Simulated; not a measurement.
A plane-wave DFT run (scalar-relativistic PAW potentials unless the input names others): input and command.

```yaml
crystal:
  lattice:
    - [1.746779906, 1.0085038489, 6.7082982031]
    - [-1.746779906, 1.0085038489, 6.7082982031]
    - [0.0, -2.0170076979, 6.7082982031]
  atoms:
    - { symbol: Ni, position: [0.0, 0.0, 0.0], spin: 1.65 }
    - { symbol: Cl, position: [0.2683938513, 0.2683938513, 0.2683938513], spin: 0.23 }
    - { symbol: Cl, position: [0.7316061487, 0.7316061487, 0.7316061487], spin: 0.23 }
basis:
  ecutwfc: 420
kpoints:
  mp_grid: { grid: [9, 9, 9] }
hamiltonian:
  xc: pbe
scf:
  occupations: { method: gaussian, width: 0.02 }
  max_iter: 50
output:
  forces: true
  eigenvalues: true
  stress: true
magnetization:
  spin_polarized: true
total_charge: 4
```

```bash
dft run input.yaml --threads 1 --pin off --max-ram 1331MiB --backend cpu --events-out ev --progress --plain --runs-dir out
```

Abridged log:
```
Pseudopotentials: kind: paw
Pseudopotential: Ni, paw, valence charge 18, recommended cutoff 420 eV (normal)
Pseudopotential: Cl, paw, valence charge 7, recommended cutoff 420 eV (normal)
Functional definition: PBE
Crystal: 3 atoms, lattice volume = 70.905 Å³
Basis set: ecut = 420 eV, 1391 PW (Γ), FFT grids on a1−a3, a2−a3, a3, exchange–correlation on 48×48×96 points (8 copies of the dense FFT grid, shifted against one another)
Bands: 20, of which v1, the nominal top of the filled ones, is band 14 counted from 1 (13 counted from 0)
Symmetry: 12 space group operations
Space group: R-3m (ITA 166), of the structure as read, at distance tolerance 4.1e-5 Å
Magnetic group: BNS 166.97 (UNI 1327), of the structure as read, at distance tolerance 4.1e-5 Å
k-points: 85 of 729
Initial density: superposition of atomic densities (chi_scale 0.1, normalization cell, long waves kept (reshape's long-wave potential 0.40 eV rms))
Starting moments: Σ|m| = 2.11 μB on 3 of 3 sites
Initial wavefunctions: pseudopotential atomic-orbital guess
Functional: x = pbe(κ = 0.804, μ = 0.21951497), c = pbe(β = 0.06672455)
SCF iter   1: F=—  HF=-8130.599791 eV  |F-HF|=—  |Δ(HF+E_count)|=         —  Δρ=4.88e-1 (↑3.14e-1 ↓4.88e-1) dr2=4.57e2  dr2_m=5.55e0  M=0.148 μB ∫|m|=0.153 μB  β_m=0.30  ethr=3.10e-3  ⟨swp⟩=12.5  Hψ=29634  notcnv=0
Mixer restart at iter 1: flushing history
SCF iter   2: F=—  HF=-8005.240890 eV  |F-HF|=—  |Δ(HF+E_count)|=    1.25e2  Δρ=1.31e-1 (↑4.83e-2 ↓1.31e-1) dr2=1.39e1  dr2_m=2.71e0  M=1.530 μB ∫|m|=1.557 μB  β_m=0.32  ethr=3.10e-3  ⟨swp⟩=6.9  Hψ=15611  notcnv=0  defer=296
SCF iter   3: F=—  HF=-8003.485911 eV  |F-HF|=—  |Δ(HF+E_count)|=    1.75e0  Δρ=6.45e-2 (↑6.45e-2 ↓2.31e-2) dr2=3.47e0  dr2_m=3.90e-1  M=2.000 μB ∫|m|=2.017 μB  β_m=0.41  ethr=3.10e-3  ⟨swp⟩=4.8  Hψ=9629  notcnv=0  defer=296
SCF iter   4: F=—  HF=-8003.821032 eV  |F-HF|=—  |Δ(HF+E_count)|=   3.35e-1  Δρ=5.07e-2 (↑2.70e-2 ↓5.07e-2) dr2=1.44e0  dr2_m=6.37e-1  M=1.990 μB ∫|m|=2.045 μB  β_m=0.42  ethr=3.10e-3  ⟨swp⟩=3.7  Hψ=9425  notcnv=0  defer=248
SCF iter   5: F=—  HF=-8003.925174 eV  |F-HF|=—  |Δ(HF+E_count)|=   1.04e-1  Δρ=1.55e-2 (↑1.55e-2 ↓1.30e-2) dr2=6.03e-2  dr2_m=1.11e-1  M=2.000 μB ∫|m|=2.054 μB  β_m=0.56  ethr=3.10e-3  ⟨swp⟩=2.8  Hψ=6541  notcnv=0  defer=269
SCF iter   6: F=—  HF=-8004.134560 eV  |F-HF|=—  |Δ(HF+E_count)|=   2.09e-1  Δρ=8.89e-3 (↑8.89e-3 ↓4.19e-3) dr2=9.67e-2  dr2_m=5.27e-3  M=2.000 μB ∫|m|=2.071 μB  β_m=0.64  ethr=2.15e-4  ⟨swp⟩=3.6  Hψ=8860  notcnv=0  defer=270
SCF iter   7: F=—  HF=-8004.168439 eV  |F-HF|=—  |Δ(HF+E_count)|=   3.39e-2  Δρ=3.37e-3 (↑2.35e-3 ↓3.37e-3) dr2=1.02e-3  dr2_m=5.11e-3  M=2.000 μB ∫|m|=2.095 μB  β_m=0.82  ethr=2.15e-4  ⟨swp⟩=3.1  Hψ=6231  notcnv=0  defer=270
SCF iter   8: F=—  HF=-8004.168784 eV  |F-HF|=—  |Δ(HF+E_count)|=   3.45e-4  Δρ=4.44e-3 (↑4.24e-4 ↓4.44e-3) dr2=1.21e-2  dr2_m=2.92e-3  M=2.000 μB ∫|m|=2.116 μB  β_m=0.82  ethr=3.64e-6  ⟨swp⟩=3.0  Hψ=8455  notcnv=0  defer=261
   ...
SCF iter  12: F=—  HF=-8004.081552 eV  |F-HF|=—  |Δ(HF+E_count)|=   8.67e-2  Δρ=3.19e-4 (↑2.24e-4 ↓3.19e-4) dr2=6.80e-6  dr2_m=4.14e-5  M=2.000 μB ∫|m|=2.119 μB  β_m=0.76  ethr=1.27e-8  ⟨swp⟩=3.1  Hψ=8205  notcnv=0  defer=260
SCF iter  13: F=—  HF=-8004.081552 eV  |F-HF|=—  |Δ(HF+E_count)|=   1.91e-8  Δρ=2.63e-4 (↑1.71e-4 ↓2.63e-4) dr2=5.71e-6  dr2_m=2.60e-5  M=2.000 μB ∫|m|=2.118 μB  β_m=0.88  ethr=1.27e-8  ⟨swp⟩=1.0  Hψ=3405  notcnv=0  defer=260
SCF iter  14: F=—  HF=-8004.081552 eV  |F-HF|=—  |Δ(HF+E_count)|=   2.04e-7  Δρ=1.27e-4 (↑1.15e-4 ↓1.27e-4) dr2=8.89e-7  dr2_m=8.05e-6  M=2.000 μB ∫|m|=2.118 μB  β_m=0.94  ethr=1.27e-8  ⟨swp⟩=2.5  Hψ=5156  notcnv=0  defer=259
SCF iter  15: F=—  HF=-8004.081552 eV  |F-HF|=—  |Δ(HF+E_count)|=   2.90e-7  Δρ=7.83e-5 (↑5.68e-5 ↓7.83e-5) dr2=3.60e-7  dr2_m=2.59e-6  M=2.000 μB ∫|m|=2.118 μB  β_m=0.97  ethr=3.17e-9  ⟨swp⟩=2.4  Hψ=4968  notcnv=0  defer=259
SCF iter  16: F=—  HF=-8004.081552 eV  |F-HF|=—  |Δ(HF+E_count)|=   1.62e-8  Δρ=1.12e-5 (↑1.12e-5 ↓1.12e-5) dr2=1.39e-8  dr2_m=6.44e-8  M=2.000 μB ∫|m|=2.117 μB  β_m=0.94  ethr=1.28e-9  ⟨swp⟩=2.0  Hψ=5320  notcnv=0  defer=259
SCF iter  17: F=—  HF=-8004.081552 eV  |F-HF|=—  |Δ(HF+E_count)|=   1.25e-9  Δρ=9.19e-6 (↑5.18e-6 ↓9.19e-6) dr2=1.01e-8  dr2_m=2.94e-8  M=2.000 μB ∫|m|=2.117 μB  β_m=0.77  ethr=4.96e-11  ⟨swp⟩=2.4  Hψ=5473  notcnv=0  defer=259
SCF iter  18: F=—  HF=-8004.081552 eV  |F-HF|=—  |Δ(HF+E_count)|=   1.15e-9  Δρ=2.48e-6 (↑1.71e-6 ↓2.48e-6) dr2=5.86e-10  dr2_m=2.38e-9  M=2.000 μB ∫|m|=2.117 μB  β_m=0.74  ethr=3.61e-11  ⟨swp⟩=1.7  Hψ=4222  notcnv=0  defer=259
SCF iter  19: F=-8004.081552 eV  HF=-8004.081552 eV  |F-HF|=1.64e-10  |Δ(HF+E_count)|=  5.64e-11  Δρ=5.06e-7 (↑5.06e-7 ↓3.81e-7) dr2=2.13e-10  dr2_m=4.34e-11  M=2.000 μB ∫|m|=2.117 μB  ethr=2.09e-12  ⟨swp⟩=11.1  Hψ=21341  notcnv=0
SCF 1 converged in 19 iterations: F = -8004.081552 eV  dr2 = 2.13e-10
SCF converged after 19 iterations
Magnetization: 2.0000 μB (15.0000 up, 13.0000 down)
Absolute magnetization: 2.2460 μB (∫|ρ↑−ρ↓|, with the PAW one-centre terms)
Spin contamination: 0.0916 ħ² per cell (⟨S²⟩ above its minimum at these occupations)
Per-site moments (μB) at R_I (Å): [(0.17709693, 0.99140050), (0.72819993, 0.99140050), (0.72819993, 0.99140050)]
Free energy (F): -8004.081552 eV
Harris-Foulkes:  -8004.081552 eV  (|F-HF|=1.64e-10)
Internal energy: -8004.080558 eV  (E = F + TS)
E sigma→0 (E₀):  -8004.081055 eV
Entropy (-TS):   -0.000994 eV (-0.331 meV/atom)
Fermi energy:    -1.971365 eV
--- Forces (eV/Å), atoms counted from 1 ---
  atom   1  Ni     0.00000000     0.00000000     0.00000000
  atom   2  Cl     0.00000000     0.00000000    -3.83980015
  atom   3  Cl     0.00000000     0.00000000     3.83980015
--- Stress (GPa, compression-positive) ---
       -6.799676       0.000000       0.000000
        0.000000      -6.799676       0.000000
        0.000000       0.000000     -35.800282
  P = ⅓ Tr σ = -16.4665 GPa (-164.665 kbar)
```

What is wrong with this input?

The fault is a net charge on a solid that should be neutral, 4 electrons a cell too few, offset by a uniform background, so that energy and pressure hang on that convention (total_charge: not typed → 4, the first being the value of the sound run). Setting it back cures it. The run converged all the same, with a total energy on another zero, pressure -16.47 GPa (with the neutralising background of the charged cell), largest force 3.840 eV/Å, no gap on the mesh, so convergence alone doesn't show that an input is right. A reference run on usual settings, whose relaxation ended at this geometry, converged, and the end of its own relaxation has pressure 0.00 GPa, largest force 0.000 eV/Å, gap on the mesh 1.16 eV.

Time and hardware: of two timed runs behind this (inputs of 3 atoms), the shorter took 34 s of wall time and the longer 2.9 min, on one thread (processor not recorded). Among them: PBE cell relaxation, 2.9 min. The program was a development build.
